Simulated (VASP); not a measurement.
# Al2O3 (P1) in VASP: convergence with PREC

Aim: find how far PREC must go before the results for Al2O3 settle, at PBE. This setting moves, with any that are tied to it; all else stays.

Everything below comes from runs of VASP 6.6.1. Logs are shortened: lines on timing, memory, paths and dates and some standing lists are left out, and cuts for length are marked.

### Step 1. The cell of the first run

The typed cell holds 5 atoms: a = 2.884 Å, b = 2.884 Å, c = 9.337 Å, α = 90.00°, β = 90.00°, γ = 120.00°.

The cell comes from a database or a generator and needn't be the stable form of this composition.

The cell isn't the ideal one: atoms moved at random, drawn with an rms of 0.02 Å.

### Step 2. With PREC Low

INCAR reads:

```
SYSTEM = Al2O3
ALGO = Normal
EDIFF = 1E-6
ENCUT = 400
GGA = PE
ISIF = 2
ISMEAR = 0
LASPH = .TRUE.
LCHARG = .FALSE.
LREAL = .FALSE.
LWAVE = .FALSE.
NBANDS = 20
NELM = 100
PREC = Low
SIGMA = 0.02
```

KPOINTS reads:

```
k-points
0
G
  8 8 3
  0 0 0
```

POSCAR reads:

```
Al2O3
1.0
    2.8843249483      0.0000000000      0.0000000000
   -1.4421624742      2.4978986780      0.0000000000
    0.0000000000      0.0000000000      9.3367544600
Al O
2 3
Direct
   -0.0005510000     -0.0042580000      0.8493890000
    0.0039800000     -0.0047330000      0.1498960000
    0.3312720000      0.6700660000      0.7769760000
    0.6665870000      0.3367010000      0.0011460000
    0.3384110000      0.6669590000      0.2217360000
```

Potentials or basis: VASP PAW PBE potentials, release 64 (Al, O_s).

Run with:

```console
$ cat potpaw_PBE.64/Al/POTCAR potpaw_PBE.64/O_s/POTCAR > POTCAR
$ mpirun -np 1 vasp_std > vasp.out
```

Wall time 66 s (1 thread of Intel Xeon 6975P-C (Granite Rapids), shared host); peak memory 0.16 GiB.

What came out:

```
Free energy            : -36.3179 eV
Pressure               : 0.4 GPa
Largest force          : 0.418 eV/Å
Band gap on the k mesh : 4.75 eV, indirect (least direct gap 4.99 eV)
```

### Step 3. With PREC Medium

Edit INCAR of step 2 so:

```diff
@@ -13,3 +13,3 @@
 NELM = 100
-PREC = Low
+PREC = Medium
 SIGMA = 0.02
```

KPOINTS is that of step 2.

POSCAR is that of step 2.

Potentials or basis: VASP PAW PBE potentials, release 64 (Al, O_s).

Run with:

```console
$ cat potpaw_PBE.64/Al/POTCAR potpaw_PBE.64/O_s/POTCAR > POTCAR
$ mpirun -np 1 vasp_std > vasp.out
```

Run time: 41 s. Hardware: 1 thread of Intel Xeon 6975P-C (Granite Rapids), shared host; peak memory 0.16 GiB.

Results:

```
Free energy            : -36.3095 eV
Pressure               : 0.2 GPa
Largest force          : 0.421 eV/Å
Band gap on the k mesh : 4.75 eV, indirect (least direct gap 5.00 eV)
```

### Step 4. With PREC Single

Edit INCAR of step 3 so:

```diff
@@ -13,3 +13,3 @@
 NELM = 100
-PREC = Medium
+PREC = Single
 SIGMA = 0.02
```

KPOINTS is that of step 3.

POSCAR is that of step 3.

Run with:

```console
$ cat potpaw_PBE.64/Al/POTCAR potpaw_PBE.64/O_s/POTCAR > POTCAR
$ mpirun -np 1 vasp_std > vasp.out
```

Run time: 98 s. Hardware: 1 thread of Intel Xeon 6975P-C (Granite Rapids), shared host; peak memory 0.16 GiB.

Results:

| Item | Value |
| --- | --- |
| Free energy | -36.3093 eV |
| Pressure | 0.3 GPa |
| Largest force | 0.421 eV/Å |
| Band gap on the k mesh | 4.75 eV, indirect (least direct gap 5.00 eV) |

### Step 5. With PREC Normal

Edit INCAR of step 4 so:

```diff
@@ -13,3 +13,3 @@
 NELM = 100
-PREC = Single
+PREC = Normal
 SIGMA = 0.02
```

KPOINTS is that of step 4.

POSCAR is that of step 4.

Run with:

```console
$ cat potpaw_PBE.64/Al/POTCAR potpaw_PBE.64/O_s/POTCAR > POTCAR
$ mpirun -np 1 vasp_std > vasp.out
```

Wall time 47 s (1 thread of Intel Xeon 6975P-C (Granite Rapids), shared host); peak memory 0.18 GiB.

What came out:

* Free energy: -36.3097 eV
* Pressure: 0.2 GPa
* Largest force: 0.422 eV/Å
* Band gap on the k mesh: 4.75 eV, indirect (least direct gap 5.00 eV)

### Step 6. With PREC High

Edit INCAR of step 5 so:

```diff
@@ -13,3 +13,3 @@
 NELM = 100
-PREC = Normal
+PREC = High
 SIGMA = 0.02
```

KPOINTS is that of step 5.

POSCAR is that of step 5.

Potentials or basis: VASP PAW PBE potentials, release 64 (Al, O_s).

Run with:

```console
$ cat potpaw_PBE.64/Al/POTCAR potpaw_PBE.64/O_s/POTCAR > POTCAR
$ mpirun -np 1 vasp_std > vasp.out
```

It took 1.7 min on 1 thread of Intel Xeon 6975P-C (Granite Rapids), shared host; peak memory 0.18 GiB.

What came out:

```
Free energy            : -36.3095 eV
Pressure               : 0.2 GPa
Largest force          : 0.422 eV/Å
Band gap on the k mesh : 4.75 eV, indirect (least direct gap 5.00 eV)
```

### Step 7. With PREC Accurate

Edit INCAR of step 6 so:

```diff
@@ -13,3 +13,3 @@
 NELM = 100
-PREC = High
+PREC = Accurate
 SIGMA = 0.02
```

KPOINTS is that of step 6.

POSCAR is that of step 6.

Potentials or basis: VASP PAW PBE potentials, release 64 (Al, O_s).

Run with:

```console
$ cat potpaw_PBE.64/Al/POTCAR potpaw_PBE.64/O_s/POTCAR > POTCAR
$ mpirun -np 1 vasp_std > vasp.out
```

OUTCAR:

```text
SYSTEM = Al2O3
   EDIFF = 1E-6
   ENCUT = 400
   GGA = PE
   ISIF = 2
   ISMEAR = 0
   LASPH = .TRUE.
   LREAL = .FALSE.
   NELM = 100
   PREC = Accurate

 ion  position               nearest neighbor table
   1  0.999  0.996  0.849-   3 1.78   3 1.80   3 1.82   4 2.17   4 2.19   4 2.20   2 2.81
   2  0.004  0.995  0.150-   5 1.79   5 1.79   5 1.81   4 2.15   4 2.16   4 2.19   1 2.81
   3  0.331  0.670  0.777-   1 1.78   1 1.80   1 1.82
   4  0.667  0.337  0.001-   2 2.15   2 2.16   1 2.17   1 2.19   2 2.19   1 2.20
   5  0.338  0.667  0.222-   2 1.79   2 1.79   2 1.81

  LATTYP: Found a hexagonal cell.
 ALAT       =     2.8843249483
 C/A-ratio  =     3.2370674689

  Lattice vectors:

 A1 = (   2.8843249483,   0.0000000000,   0.0000000000)
 A2 = (  -1.4421624742,   2.4978986780,   0.0000000000)
 A3 = (   0.0000000000,   0.0000000000,   9.3367544600)

Analysis of symmetry for initial positions (statically):
=====================================================================
 Subroutine PRICEL returns:
 Original cell was already a primitive cell.

 Routine SETGRP: Setting up the symmetry group for a
 hexagonal supercell.

 Subroutine GETGRP returns: Found  1 space group operations
 (whereof  1 operations were pure point group operations)
 out of a pool of 24 trial point group operations.

The static configuration has the point symmetry C_1 .

Analysis of symmetry for dynamics (positions and initial velocities):
=====================================================================
 Subroutine PRICEL returns:
 Original cell was already a primitive cell.

 Routine SETGRP: Setting up the symmetry group for a
 hexagonal supercell.

 Subroutine GETGRP returns: Found  1 space group operations
 (whereof  1 operations were pure point group operations)
 out of a pool of 24 trial point group operations.

The dynamic configuration has the point symmetry C_1 .

 Subroutine INISYM returns: Found  1 space group operations
 (whereof  1 operations are pure point group operations),
 and found     1 'primitive' translations

----------------------------------------------------------------------------------------

                                     Primitive cell

  volume of cell :      67.2690

  direct lattice vectors                    reciprocal lattice vectors
     2.884324948  0.000000000  0.000000000     0.346701574  0.200168247  0.000000000
    -1.442162474  2.497898678  0.000000000     0.000000000  0.400336494  0.000000000
[... 80 lines left out ...]
   NGXF,Y,Z  is equivalent  to a cutoff of  23.06, 23.06, 22.79 a.u.
 SYSTEM =  Al2O3
   PREC   = accura    normal or accurate (medium, high low for compatibility)
   ISTART =      0    job   : 0-new  1-cont  2-samecut
   ICHARG =      2    charge: 1-file 2-atom 10-const
   ISPIN  =      1    spin polarized calculation?
   LNONCOLLINEAR =      F non collinear calculations
   LSORBIT =      F    spin-orbit coupling
   LASPH  =      T    aspherical Exc in radial PAW
   ENCUT  =  400.0 eV  29.40 Ry    5.42 a.u.   4.70  4.70 15.23*2*pi/ulx,y,z
   NELM   =    100;   NELMIN=  2; NELMDL= -5     # of ELM steps
   EDIFF  = 0.1E-05   stopping-criterion for ELM
   LREAL  =      F    real-space projection
   EDIFFG = 0.1E-04   stopping-criterion for IOM
   NSW    =      0    number of steps for IOM
   IBRION =     -1    ionic relax: 0-MD 1-quasi-New 2-CG
   NFREE  =      0    steps in history (QN), initial steepest desc. (CG)
   ISIF   =      2    stress and relaxation
   ISYM   =      2    0-nonsym 1-usesym 2-fastsym
   POTIM  = 0.5000    time-step for ionic-motion
   TEBEG  =    0.0;   TEEND  =   0.0 temperature during run
   PSTRESS=    0.0 pullay stress
   NELECT =      24.0000    total number of electrons
   NUPDOWN=      -1.0000    fix difference up-down
   EMIN   =  10.00;   EMAX   =-10.00  energy-range for DOS
   EFERMI =   0.00;   METHOD = LEGACY
   ISMEAR =     0;   SIGMA  =   0.02  broadening in eV -4-tet -1-fermi 0-gaus
   EFERMI_NEDOS =   21; number of points for ismear=-14 and -15
   IALGO  =     38    algorithm
   IMIX   =      4    mixing-type and parameters
     AMIX     =   0.40;   BMIX     =  1.00
     AMIX_MAG =   1.60;   BMIX_MAG =  1.00
  volume/ion in A,a.u.               =      13.45        90.79
  Fermi-wavevector in a.u.,A,eV,Ry     =   1.161111  2.194181 18.343074  1.348178
  Thomas-Fermi vector in A             =   2.297686
   LORBIT       =      0    0 simple, 1 ext, 2 COOP (PROOUT), +10 PAW based schemes
   GGA     = PE    functional components
   LHFCALC =     F    Hartree Fock is set to
   AEXX    =    0.0000 exact exchange contribution
   IVDW    =     0    specifies the selected vdW correction
   LEPSILON=     F    determine dielectric tensor
   LRPA    =     F    only Hartree local field effects (RPA)
 non-spin polarized calculation
 Gauss-broadening in eV      SIGMA  =   0.02
  energy-cutoff  :      400.00
  volume of cell :       67.27
 maximum number of plane-waves:      1243
   NGX =  9   NGY =  9   NGZ = 31

 number of electron      24.0000001 magnetization

 Free energy of the ion-electron system (eV)
  ---------------------------------------------------
  ext. energy  EPLUGINS =         0.00000000
  ---------------------------------------------------
  free energy    TOTEN  =       -36.30939298 eV

  energy without entropy =      -36.30939298  energy(sigma->0) =      -36.30939298

 E-fermi :   1.2224     XC(G=0):  -8.5365

 val. band max:        1.1271230866   @ k =   0.1250   0.1250   0.0000
 cond. band min:       5.8806292507   @ k =   0.0000   0.0000   0.0000
 fundamental gap:      4.7535061641
 Fermi energy:         1.2223811038

 k-point     1 :       0.0000    0.0000    0.0000
  band No.  band energies     occupation
      1     -17.5859      2.00000
      2     -16.5845      2.00000
      3     -15.3787      2.00000
      4      -3.8308      2.00000
      5      -0.9796      2.00000
      6      -0.4038      2.00000
[... 541 lines left out ...]
     19      14.3451      0.00000
     20      15.0124      0.00000

 [... further k-points ...]
[... 5 lines left out ...]
  --------------------------------------------------------------------------------------
  -------------------------------------------------------------------------------------
  Total        0.7636882     -0.1978668     -0.1915425     -0.3522972      0.1013776     -0.1947262
  in kB       18.1891210     -4.7126859     -4.5620587     -8.3908284      2.4145574     -4.6378861
  external PRESSURE =       2.9714588 kB  Pullay stress =       0.0000000 kB

 VOLUME and BASIS-vectors are now :
 -----------------------------------------------------------------------------
  energy-cutoff  :      400.00
  volume of cell :       67.27
      direct lattice vectors                 reciprocal lattice vectors
     2.884324948  0.000000000  0.000000000     0.346701574  0.200168247  0.000000000
    -1.442162474  2.497898678  0.000000000     0.000000000  0.400336494  0.000000000
     0.000000000  0.000000000  9.336754460     0.000000000  0.000000000  0.107103598

 POSITION                                       TOTAL-FORCE (eV/Angst)
 -----------------------------------------------------------------------------------
      1.44671      2.48726      7.93054        -0.275980      0.301165      0.063927
     -1.42386      2.48608      1.39954        -0.053700      0.194175      0.044377
     -0.01085      1.67376      7.25443         0.278410     -0.306946      0.074451
      1.43708      0.84104      0.01070         0.016845     -0.002006     -0.256120
      0.01422      1.66600      2.07029         0.034424     -0.186388      0.073364
 -----------------------------------------------------------------------------------
    total drift:                                0.000062     -0.000198      0.000301

  FREE ENERGIE OF THE ION-ELECTRON SYSTEM (eV)
  ---------------------------------------------------
  free  energy   TOTEN  =       -36.3093929787 eV

  energy  without entropy=      -36.3093929787  energy(sigma->0) =      -36.30939298
```

OSZICAR:

```text
N       E                     dE             d eps       ncg     rms          rms(c)
DAV:   1     0.117627697121E+03    0.11763E+03   -0.10524E+04  3928   0.886E+02
DAV:   2    -0.355879172612E+02   -0.15322E+03   -0.15034E+03  4332   0.295E+02
DAV:   3    -0.408645906657E+02   -0.52767E+01   -0.52642E+01  5340   0.529E+01
[... 25 lines left out ...]
DAV:  29    -0.363095766581E+02    0.44040E-04   -0.32511E-04  4608   0.204E-01    0.131E+00
DAV:  30    -0.363094471943E+02    0.12946E-03   -0.20873E-04  4844   0.220E-01    0.627E-01
DAV:  31    -0.363094669321E+02   -0.19738E-04   -0.10969E-04  4820   0.101E-01    0.345E-01
DAV:  32    -0.363094102181E+02    0.56714E-04   -0.76391E-05  4452   0.967E-02    0.136E-01
DAV:  33    -0.363093921247E+02    0.18093E-04   -0.96820E-05  4588   0.101E-01    0.534E-02
DAV:  34    -0.363093929787E+02   -0.85404E-06   -0.86583E-06  4256   0.258E-02
   1 F= -.36309393E+02 E0= -.36309393E+02  d E =-.181876E-13
```

stdout:

```text
POSCAR found type information on POSCAR AlO
 POSCAR found :  2 types and       5 ions
 scaLAPACK will be used
 LDA part: xc-table for (Slater+PW92), standard interpolation
 POSCAR, INCAR and KPOINTS ok, starting setup
 FFT: planning ... GRIDC
 FFT: planning ... GRID_SOFT
 FFT: planning ... GRID
 WAVECAR not read
 entering main loop
```

Run time: 88 s. Hardware: 1 thread of Intel Xeon 6975P-C (Granite Rapids), shared host; peak memory 0.19 GiB.

Results:

- Free energy: -36.3094 eV
- Pressure: 0.3 GPa
- Largest force: 0.421 eV/Å
- Band gap on the k mesh: 4.75 eV, indirect (least direct gap 5.00 eV)

### Step 8. The series at a glance

```
    PREC  energy less the tightest run, at zero smearing (meV/atom)  pressure (GPa)  largest force (eV/Å)  gap on the mesh (eV)  SCF cycles  CPU time (s)  peak memory (GiB)
     Low                                                      -1.70            0.35                 0.418                 4.749          38            65               0.16
  Medium                                                      -0.02            0.22                 0.421                 4.751          34            41               0.16
  Single                                                       0.01            0.29                 0.421                 4.752          35            98               0.16
  Normal                                                      -0.05            0.23                 0.422                 4.752          34            47               0.18
    High                                                      -0.03            0.24                 0.422                 4.753          34           100               0.18
Accurate                                                       0.00            0.30                 0.421                 4.754          34            88               0.19
```

Against the tightest run, the energy stays within 1 meV/atom from Medium on; the pressure stays within 0.1 GPa from Low on; the largest force stays within 0.005 eV/Å from Low on; the gap on the mesh stays within 0.01 eV from Low on. The tightest run that finished is the yardstick and may itself not be fully converged.

Caveats: an odd mesh through Γ misses points on the zone boundary, where band edges often lie.
